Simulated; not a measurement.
ZnS: from supercell energies to defect levels (O interstitial)

These are results of DFT PBE, scalar-relativistic, plane waves, PAW, not measurements. Run with 420 eV cutoff, 2×2×2 k-mesh, shifted by half a step, Gaussian smearing of 0.01 eV, collinear spin in charge -1 alone.

Host crystal, relaxed:

```
Zn S
1.0
     0.00000    2.72115    2.72115
     2.72115    0.00000    2.72115
     2.72115    2.72115    0.00000
Zn S
1 1
Cartesian
  0.0000 0.0000 0.0000
  1.3606 1.3606 1.3606
```

The O interstitial was set at (0.500, 0.500, 0.500) of the host cell, in a supercell of 32 sites (645 Å³), relaxed at fixed cell in each charge q. The host's Kohn–Sham gap is 2.02 eV and its static dielectric constant 9.4 (mean). For each charge: the supercell's free energy over the neutral one with q electrons exchanged at the valence band top, F(q) − F(0) + qE_v; the image-charge term; and the term that aligns the potential far from the defect with the host's.

```tsv
q	F(q) − F(0) + qE_v (eV)	image charge (eV)	alignment (eV)
0	0.000	0.000	0.000
-1	0.418	0.257	-0.111
-2	1.148	1.027	-0.296
```

Task: Add the terms and find the levels between neighbouring charges, ε(q/q′) = [A(q′) − A(q)]/(q − q′), with and without the two corrections.

Result: A(q): 0.000 eV for 0, 0.564 eV for -1, 1.879 eV for -2.
```
  level corrected (eV over E_v) uncorrected (eV)
 (0/-1)                     0.56              0.42
(-1/-2)                     1.32              0.73
```

As a check, a point charge in a simple cubic cell of this volume has q²αe²/(2εL) = 0.252 q² eV (e² = 14.40 eV Å, α = 2.837, L = 8.64 Å); the shape of the real cell can change it somewhat. The term grows as q², so it pushes donor levels down and acceptor levels up.

Task: Which of these charges is lowest with the Fermi level at the valence band top, at mid-gap and at the conduction band bottom?

Result: The line A(q) + qE_F that lies lowest gives the charge: 0 at E_F = 0.00 eV, -1 at E_F = 1.01 eV, -2 at E_F = 2.02 eV. In charge 0, -1 the cell has partly filled levels, from a carrier spread over the host's bands, a defect level that the small cell broadens into a band, or a degenerate defect level that the symmetric start can't split, so the levels beside it are doubtful. Charges beyond those computed could lie lower near the band edges.

Task: The neutral defect forms at 3.85 eV with atoms taken from and returned to the elements. What are the formation energies at those three Fermi levels, and what share of sites would hold the defect at 1200 K with E_F at mid-gap, if the host still stood at that temperature?

Result: E_f = E_f(0) + A(q) + qE_F = 3.85, 3.40, 1.69 eV. In the dilute limit the share is exp(−E_f/k_BT) = exp(−3.405/0.1034) = 5.0×10⁻¹⁵, leaving out degeneracy and vibrational entropy. This is the O-rich limit; a poorer supply of O, or a competing compound of it, raises E_f. The small cell and the narrow Kohn–Sham gap leave errors of tenths of an eV or more, which change the share by orders of magnitude.

Time and hardware: 7 of the runs behind this (inputs of 2 to 33 atoms) took 10 s to 2.6 min of wall time each (median 39 s), on 1 to 10 threads of Arm Neoverse V1 or Intel Xeon Platinum 8259CL (Skylake/Cascade Lake), where recorded. For example: PBE single point (32 atoms), 16 s on 4 threads; PBE relaxation (3 runs, 33 atoms), 70 s to 2.6 min each on 4 threads. Launch command of the longest: `dft run input.yaml --threads 4 --pin off --max-ram 6144MiB --backend cpu --events-out ev --progress --plain --runs-dir out`. This isn't a like-for-like benchmark. Some machines were shared, and the program was a development build.
